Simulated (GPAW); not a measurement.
# Hf (P6/mmm) in GPAW: equation of state with LDA

Aim: the equation of state of Hf with LDA.

Program: GPAW 26.7.0. These are calculated values, not measurements. Logs are shortened: lines on timing, memory, paths and dates and some standing lists are left out, and cuts for length are marked. The log counts tension as positive stress, the text compression.

## Step 1: The crystal as given

It takes space group P6/mmm (No. 191, hexagonal). The conventional cell has a = 4.962 Å, b = 4.962 Å, c = 3.086 Å, α = 90.00°, β = 90.00°, γ = 120.00°. Around Hf (site symmetry 6/mmm) lie 14 Hf at 3.09 to 3.25 Å. Around Hf (site symmetry -6m2) lie 11 Hf at 2.87 to 3.25 Å.

This isn't the form of Hf at room conditions, which is hcp.

## Step 2: Equation of state, LDA

Contents of run.py:

```python
from ase import Atoms
from ase.eos import EquationOfState
from ase.io import Trajectory
from ase.units import GPa
from gpaw import GPAW, PW

atoms = Atoms(['Hf', 'Hf', 'Hf'],
              cell=[[4.962329544, 0.0, 0.0],
                    [-2.481164772, 4.297503447, 0.0],
                    [0.0, 0.0, 3.08623225]],
              scaled_positions=[[0.0, 0.0, 0.0],
                                [0.3333333333, 0.6666666667, 0.5],
                                [0.6666666667, 0.3333333333, 0.5]],
              pbc=True)

traj = Trajectory('eos.traj', 'w')
volumes, energies = [], []
for x in [0.94, 0.96, 0.98, 1.0, 1.02, 1.04, 1.06]:
    a = atoms.copy()
    a.set_cell(atoms.cell * x**(1 / 3), scale_atoms=True)
    calc = GPAW(mode=PW(600),
                xc='LDA',
                kpts={'size': (5, 5, 7), 'gamma': True},
                occupations={'name': 'fermi-dirac', 'width': 0.05},
                nbands=34,
                convergence={'density': 1e-05, 'energy': 1e-05},
                maxiter=150,
                txt=f'eos-{x:.2f}.txt')
    a.calc = calc
    energies.append(a.get_potential_energy(force_consistent=True))
    volumes.append(a.get_volume())
    p = -a.get_stress()[:3].mean() / GPa
    calc.write(f'eos-{x:.2f}.gpw')
    traj.write(a)
    print(f'{x:.2f} {volumes[-1]:10.4f} A^3 {energies[-1]:14.6f} eV {p:9.3f} GPa', flush=True)

v0, e0, B = EquationOfState(volumes, energies, eos='birchmurnaghan').fit()
print(f'V0 = {v0:.4f} A^3, E0 = {e0:.6f} eV, B0 = {B / GPa:.2f} GPa')
```

Potentials or basis: the program's PAW data sets (release 1.2.1) made for this functional, pw.

Command:

```sh
$ OMP_NUM_THREADS=1 python run.py
```

Output:

```text
__  _  _
 | _ |_)|_||  |
 |__||  | ||/\| - 26.7.0

Input parameters:
  mode=PW(ecut=600.0),
  convergence={'density': 1e-05, 'energy': 1e-05},
  kpts=MonkhorstPack(size=(5, 5, 7), gamma=True),
  maxiter=150,
  nbands=34,
  occupations=Occupations(name='fermi-dirac', width=0.05),
  xc=XC(name='LDA')

Diagonalizing LCAO Hamiltonian
Converting LCAO to pw mode

         Hf
              Hf

       Hf

Atoms  # Å, Bohr magnetons
|   | symbol |         x |        y |        z |    initial magnetic moments |
|---|--------|-----------|----------|----------|-----------------------------|
| 0 |     Hf |  0.000000 | 0.000000 | 0.000000 | ( 0.0000,  0.0000,  0.0000) |
| 1 |     Hf | -0.000000 | 2.826281 | 1.522261 | ( 0.0000,  0.0000,  0.0000) |
| 2 |     Hf |  2.447631 | 1.413141 | 1.522261 | ( 0.0000,  0.0000,  0.0000) |

Unit cell  # Å
| periodic |         x |        y |        z |  lengths |     angles |
|----------|-----------|----------|----------|----------|------------|
|      yes |  4.895263 | 0.000000 | 0.000000 | 4.895263 |  90.000000 |
|      yes | -2.447631 | 4.239422 | 0.000000 | 4.895263 |  90.000000 |
|      yes |  0.000000 | 0.000000 | 3.044521 | 3.044521 | 120.000000 |

Number of symmetries: 24
Symmetry operations  # r_c * U_cc + t_c -> r_c
|    | kind |            matrix            |
|----|------|------------------------------|
|  0 |  σ   |  1, 1, 0,  0,-1, 0,  0, 0, 1 |
|  1 |  C2  |  1, 1, 0,  0,-1, 0,  0, 0,-1 |
|  2 |  C6  |  1, 1, 0, -1, 0, 0,  0, 0, 1 |
|  3 |  S6  |  1, 1, 0, -1, 0, 0,  0, 0,-1 |
|  4 |  E   |  1, 0, 0,  0, 1, 0,  0, 0, 1 |
|  5 |  σ   |  1, 0, 0,  0, 1, 0,  0, 0,-1 |
|  6 |  σ   |  1, 0, 0, -1,-1, 0,  0, 0, 1 |
|  7 |  C2  |  1, 0, 0, -1,-1, 0,  0, 0,-1 |
|  8 |  σ   |  0, 1, 0,  1, 0, 0,  0, 0, 1 |
|  9 |  C2  |  0, 1, 0,  1, 0, 0,  0, 0,-1 |
| 10 |  C3  |  0, 1, 0, -1,-1, 0,  0, 0, 1 |
| 11 |  S3  |  0, 1, 0, -1,-1, 0,  0, 0,-1 |
| 12 |  C6  |  0,-1, 0,  1, 1, 0,  0, 0, 1 |
| 13 |  S6  |  0,-1, 0,  1, 1, 0,  0, 0,-1 |
| 14 |  σ   |  0,-1, 0, -1, 0, 0,  0, 0, 1 |
| 15 |  C2  |  0,-1, 0, -1, 0, 0,  0, 0,-1 |
| 16 |  σ   | -1, 0, 0,  1, 1, 0,  0, 0, 1 |
| 17 |  C2  | -1, 0, 0,  1, 1, 0,  0, 0,-1 |
| 18 |  C2  | -1, 0, 0,  0,-1, 0,  0, 0, 1 |
| 19 |  i   | -1, 0, 0,  0,-1, 0,  0, 0,-1 |
| 20 |  C3  | -1,-1, 0,  1, 0, 0,  0, 0, 1 |
| 21 |  S3  | -1,-1, 0,  1, 0, 0,  0, 0,-1 |
| 22 |  σ   | -1,-1, 0,  0, 1, 0,  0, 0, 1 |
| 23 |  C2  | -1,-1, 0,  0, 1, 0,  0, 0,-1 |

BZ-sampling:
  Number of BZ points: 175
  Number of IBZ points: 20

  Monkhorst-Pack size: [5, 5, 7]
  Monkhorst-Pack shift: [0, 0, 0]

K-points  # in reciprocal-cell coordinates
|     |                                coordinates |     weight |
|-----|--------------------------------------------|------------|
|   0 | (  0.00000000,   0.00000000,   0.00000000) | 0.00571429 |
|   1 | (  0.00000000,   0.00000000,   0.14285714) | 0.01142857 |
|   2 | (  0.00000000,   0.00000000,   0.28571429) | 0.01142857 |
|   3 | (  0.00000000,   0.00000000,   0.42857143) | 0.01142857 |
|   4 | (  0.20000000,   0.00000000,   0.00000000) | 0.03428571 |
|   5 | (  0.20000000,   0.00000000,   0.14285714) | 0.06857143 |
|   6 | (  0.20000000,   0.00000000,   0.28571429) | 0.06857143 |
|   7 | (  0.20000000,   0.00000000,   0.42857143) | 0.06857143 |
|   8 | (  0.40000000,  -0.20000000,   0.00000000) | 0.03428571 |
|   9 | (  0.40000000,  -0.20000000,   0.14285714) | 0.06857143 |
| ... |                                            |            |
|  19 | (  0.40000000,   0.40000000,   0.42857143) | 0.06857143 |

Plane wave coefficients: 2122
Cutoff: 600.0 eV

Spin-components: 1 (collinear spins)
Bands:           34
Projectors:      18
Spin-degeneracy: 2
Datatype:        complex128

Parallelization:
  kpt:    1
  domain: 1
  band:   1

Density:
  Valence electrons: 36.0
  Components: 1
  Grid points: [28 28 18]
  Charge: 0.0  # |e|

Potential:
  Grid points: [28 28 18]

species:
  Hf:
    name:    Hafnium
    Z:       72.0
    valence: 12
    core:    60
    charge:  0.0  # [|e|]
    compensation charges:
      type: gauss
      rc: 0.41  # [Å]
      lmax: 2
    cutoffs:
      filter: 2.36  # [Å]
      core: 4.02  # [Å]
    projectors
    | kind |    occ | energy [eV] | rcut [Å] |
    |------|--------|-------------|----------|
    |   5s |  2.000 |     -66.988 |    1.397 |
    |   6s |  2.000 |      -5.250 |    1.397 |
    |   5p |  6.000 |     -35.740 |    1.307 |
    |   6p |  0.000 |      -1.470 |    1.307 |
    |   5d |  2.000 |      -2.880 |    1.334 |
    |    d |        |      24.331 |    1.334 |

    Using partial waves for Hf as LCAO basis

Reference energy: -1228923.985465  # eV

eigensolver:
  PPCG
  Converge bands: occupied
  niter=2

density mixing:
  MSR1-Mixer
  Pratt-step length: 0.05
  Maximum mixing coefficient: 0.75
  Old densities: 10
  SVD Regularization: 0.005
  Good broyden scale: 1.0
  Trust region scale: 1.0
  Backstep threshold: 4.0
  History deletion threshold: 6.0
  Fourier metric: weight=20.0, sigma=0.015

occupation numbers:
  Fermi-Dirac:
    width: 0.0500  # eV

poisson solver:
  ecut: 4800.0  # eV

xc functional:
  name: None

convergence criteria:
- Maximum integral of absolute [dens]ity change: 1e-05 electrons / valence electron
- Maximum [total energy] change in last 3 cyles: 1e-05 eV / valence electron
- Maximum integral of absolute [eigenst]ate change: 4e-08 eV^2 / valence electron
maximum number of iterations: 150

SCF iterations
|iter     | |      energy | eigst |  dens |
|---------|-|-------------|-------|-------|
|iter:   1| |  -25.254786 | -0.07 |       |
|iter:   2| |  -25.194155 | -2.70 | -1.33 |
|iter:   3| |  -24.970720 | -1.54 | -1.36 |
|iter:   4| |  -24.999268 | -2.21 | -1.69 |
|iter:   5| |  -24.900421 | -2.77 | -1.61 |
|iter:   6| |  -24.904640 | -3.91 | -2.31 |
|iter:   7| |  -24.904196 | -4.84 | -2.72 |
|iter:   8| |  -24.904196 | -7.09 | -3.97 |
|iter:   9| |  -24.904197c| -8.29c| -4.43 |
|iter:  10| |  -24.904197c| -9.19c| -5.42c|

Converged in 10 steps
Energy contributions relative to reference atoms: (reference = -1228923.985465)

Energy contributions:
  Kinetic:          20.776737
  Coulomb:         -17.805698
  Zero:             -1.482330
  External:          0.000000
  Xc:              -26.384307
  Entropy:          -0.017196
  Spinorbit:         0.000000
  ----------------------------
  Free energy:     -24.912795
  Extrapolated:    -24.904197

dipole moment: (-8.917207, -15.445055, -11.091795)  # |e|*Ang

Fermi level: 10.151
Eigenvalues  # (at kpt = [0.000, 0.000, 0.000])
| band index |      eig [eV] | occ [0-2] |
|------------|---------------|-----------|
|          0 |       -51.482 |     2.000 |
|        ... |               |           |
|         11 |       -19.559 |     2.000 |
|         12 |         2.869 |     2.000 |
|         13 |         7.506 |     2.000 |
|         14 |         9.527 |     2.000 |
|         15 |         9.559 |     2.000 |
|         16 |         9.559 |     2.000 |
|         17 |         9.620 |     2.000 |
|         18 |         9.620 |     2.000 |
|         19 |        11.244 |     0.000 |
|         20 |        12.310 |     0.000 |
|         21 |        12.310 |     0.000 |
|         22 |        13.062 |     0.000 |
|         23 |        13.062 |     0.000 |
|         24 |        13.118 |     0.000 |
|         25 |        13.118 |     0.000 |
|         26 |        17.156 |     0.000 |
|        ... |               |           |
|         33 |        21.058 |     0.000 |

No gap
No difference between direct/indirect transitions

Stress tensor  # eV/Ang^3
|        x |        y |        z |
|----------|----------|----------|
| 0.017592 | 0.000000 | 0.000000 |
| 0.000000 | 0.017592 | 0.000000 |
| 0.000000 | 0.000000 | 0.006646 |

# Writing to eos-0.96.gpw (mode='')
```

Run time: 3.8 min. Hardware: 1 thread of Arm Neoverse V1, shared host; peak memory 0.31 GiB.

Results:

* Equilibrium volume: 20.67 Å³/atom (rough: see the caveat)
* Bulk modulus at fixed shape and positions: 124 GPa (rough)

Energy against volume, from the lowest point:
| volume (Å³/atom) | energy (meV/atom) |
| --- | --- |
| 20.622 | 0.00 |
| 21.061 | 2.67 |
| 21.500 | 11.98 |
| 21.939 | 27.26 |
| 22.377 | 47.96 |
| 22.816 | 73.54 |
| 23.255 | 103.56 |

Caveat: the minimum lies near or beyond the end of the volumes run; the cell was scaled at fixed shape and fractional positions, which overstates the stiffness of a crystal with free parameters, most of all of layers and chains. Spin-orbit coupling is left out, which matters for the levels of Hf.
